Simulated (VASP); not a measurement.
# AgI: forms and broadenings of the independent-particle spectrum

AgI, P6_3mc (no. 186), 4 atoms in the cell. PBE, independent-particle dielectric function; PAW potentials I, Ag (PBE set).

## Input

INCAR.step1:
```
SYSTEM = AgI
PREC     = Accurate       ! precision mode
ENCUT    = 290            ! plane-wave cutoff, eV
ISMEAR   = 0              ! smearing method
SIGMA    = 0.02           ! smearing width, eV
EDIFF    = 1E-8           ! SCF threshold, eV
LASPH    = .TRUE.         ! aspherical terms in the spheres
KPAR     = 4            
LWAVE    = .FALSE.        ! write WAVECAR
LCHARG   = .FALSE.        ! write CHGCAR
LEPSILON = .TRUE.         ! dielectric tensor by DFPT
```

INCAR.step2, as INCAR.step1 but for:
```
- LWAVE = .FALSE.
- LEPSILON = .TRUE.
+ LWAVE = .TRUE.
+ NBANDS = 66
```

INCAR.step3, as INCAR.step2 but for:
```
- EDIFF = 1E-8
- LWAVE = .TRUE.
+ EDIFF = 1E-7
+ LWAVE = .FALSE.
+ LOPTICS = .TRUE.
+ NEDOS = 2000
+ CSHIFT = 0.1
+ ALGO = None
+ NELM = 1
+ ISTART = 1
```

INCAR.step4, as INCAR.step3 but for:
```
+ LNABLA = .TRUE.
```

INCAR.step5, as INCAR.step4 but for:
```
- LNABLA = .TRUE.
+ LPEAD = .TRUE.
+ IPEAD = 3
```

INCAR.step6, as INCAR.step5 but for:
```
- IPEAD = 3
+ IPEAD = 2
```

INCAR.step7 changes the same tag again: IPEAD = 4.

INCAR.step8, as INCAR.step7 but for:
```
- CSHIFT = 0.1
- LPEAD = .TRUE.
- IPEAD = 4
+ CSHIFT = 0.01
```

INCAR.step9, as INCAR.step8 but for:
```
- CSHIFT = 0.01
+ CSHIFT = 0.5
```

INCAR.step10 changes the same tag again: CSHIFT = 0.05.

INCAR.step11, as INCAR.step10 but for:
```
- ISMEAR = 0
- CSHIFT = 0.05
+ ISMEAR = -5
+ CSHIFT = 0.1
```

INCAR.step12, as INCAR.step11 but for:
```
- ISMEAR = -5
- SIGMA = 0.02
+ ISMEAR = 0
+ SIGMA = 0.2
```

INCAR.step13, as INCAR.step12 but for:
```
- SIGMA = 0.2
+ SIGMA = 0.02
+ OMEGAMAX = 12
```

INCAR.step14, as INCAR.step13 but for:
```
- OMEGAMAX = 12
+ OMEGAMAX = 60
```

KPOINTS:
```
k-points
0
Gamma
  8 8 4
```

POSCAR:
```
AgI
1.0
    4.5900000000      0.0000000000      0.0000000000
   -2.2950000000      3.9750566034      0.0000000000
    0.0000000000      0.0000000000      7.5200000000
I Ag
2 2
Direct
    0.3333333333      0.6666666667      0.5000000000
    0.6666666667      0.3333333333      0.0000000000
    0.3333333333      0.6666666667      0.1300000000
    0.6666666667      0.3333333333      0.6300000000
```

Commands (each step's output is kept before the next begins):
```
cat potpaw_PBE.64/I/POTCAR potpaw_PBE.64/Ag/POTCAR > POTCAR
cp INCAR.step1 INCAR
mpirun -np 4 vasp_std > vasp.out
rm WAVECAR CHG
cp INCAR.step2 INCAR
mpirun -np 4 vasp_std > vasp.out
cp INCAR.step3 INCAR
mpirun -np 4 vasp_std > vasp.out
cp INCAR.step4 INCAR
mpirun -np 4 vasp_std > vasp.out
cp INCAR.step5 INCAR
mpirun -np 4 vasp_std > vasp.out
cp INCAR.step6 INCAR
mpirun -np 4 vasp_std > vasp.out
cp INCAR.step7 INCAR
mpirun -np 4 vasp_std > vasp.out
cp INCAR.step8 INCAR
mpirun -np 4 vasp_std > vasp.out
cp INCAR.step9 INCAR
mpirun -np 4 vasp_std > vasp.out
cp INCAR.step10 INCAR
mpirun -np 4 vasp_std > vasp.out
cp INCAR.step11 INCAR
mpirun -np 4 vasp_std > vasp.out
cp INCAR.step12 INCAR
mpirun -np 4 vasp_std > vasp.out
cp INCAR.step13 INCAR
mpirun -np 4 vasp_std > vasp.out
cp INCAR.step14 INCAR
mpirun -np 4 vasp_std > vasp.out
```

## Result

- Direct gap on the mesh (eV): 1.37
- Gap on the mesh (eV): 1.37
- Bands: 66

One ground state, settings moved in the last step alone:

| Settings | ε at zero frequency | Mean energy of the absorption, weighted by Im ε (eV) | Time (s) |
|---|---|---|---|
| longitudinal form, CSHIFT 0.1 | 5.55 | 6.51 | 5 |
| transversal form (LNABLA) | 5.71 | 6.50 | 5 |
| finite differences (LPEAD), order 3 | 5.45 | 6.54 | 18 |
| finite differences (LPEAD), order 2 | 5.42 | 6.56 | 11 |
| finite differences (LPEAD), order 4 | 5.46 | 6.53 | 17 |
| CSHIFT 0.5 | 5.48 | 6.53 | 4 |
| tetrahedron method | 5.41 | 6.57 | 6 |
| SIGMA 0.2 | 5.55 | 6.51 | 7 |
| OMEGAMAX 12, which cuts the spectrum short | 5.23 | 6.49 | 6 |
| OMEGAMAX 60 | 5.55 | 6.51 | 5 |

The mean energy covers the spectrum up to 12 eV.

On the same mesh, density-functional perturbation theory with local fields gives ε = 5.27.

Limits: Spin-orbit coupling is left out, which can matter with atoms this heavy; ε and the spectrum are means over the tensor's diagonal, which can differ by direction here.

VASP 6.6.1 took 383 s on 4 cores (Intel Xeon Platinum 8259CL @ 2.50GHz (Skylake/Cascade Lake)), a shared host.
